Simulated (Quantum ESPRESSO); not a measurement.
The system is YbSe.

```
Yb Se
1.0
     0.00000    2.93350    2.93350
     2.93350    0.00000    2.93350
     2.93350    2.93350    0.00000
Yb Se
1 1
Direct
  0.00000 0.00000 0.00000
  0.50000 0.50000 0.50000
```

| Item | Value |
| --- | --- |
| Program | Quantum ESPRESSO 7.5 |
| Task | single point |
| Functional | PBE |
| Potentials or basis | SSSP 1.3 efficiency PBE |
| Cutoff | 748 eV |
| Density cutoff | 5987 eV |
| k mesh | 8 × 8 × 8 |
| Occupations | fermi-dirac, width 0.05 eV |
| Spin | collinear spin, ferromagnetic start |
| Starting moments | [1.0, 0.0] μB |

On this cell: pressure -1.2 GPa; largest force zero by symmetry; net moment 0.00 μB per cell; band gap on the k mesh none (metal or under the smearing width).

The same run follows on a disturbed copy (atoms moved at random, drawn with an rms of 0.05 Å):

```
CELL_PARAMETERS angstrom
0.00000 2.93350 2.93350
2.93350 0.00000 2.93350
2.93350 2.93350 0.00000
ATOMIC_POSITIONS crystal
Yb 0.99685 0.99870 0.00634
Se 0.49521 0.50992 0.50002
```

Problem. What changes?

Solution. The energy (extrapolated to zero smearing) moves by +1.5 meV/atom; pressure -1.0 GPa; largest force 0.151 eV/Å; net moment 0.00 μB per cell; band gap on the k mesh none (metal or under the smearing width).

Forces in eV/Å, atoms in the order of the input:
```
Yb   0.055 -0.090  0.108
Se  -0.055  0.090 -0.108
```

Caveats: spin-orbit coupling is left out, which moves the levels of the heavy elements; without U or exact exchange the f levels are misplaced, which can close gaps and shift moments and volumes.

Time and hardware: of two timed runs behind this (PBE single point; inputs of 2 atoms), the shorter took 2.1 min of wall time and the longer 9.7 min, on 2 MPI ranks of Arm Neoverse V1. Launch command of the longer: `OMP_NUM_THREADS=1 mpirun -n 2 pw.x -nk 2 -in pw.in > pw.out`. The hosts were shared with other jobs.
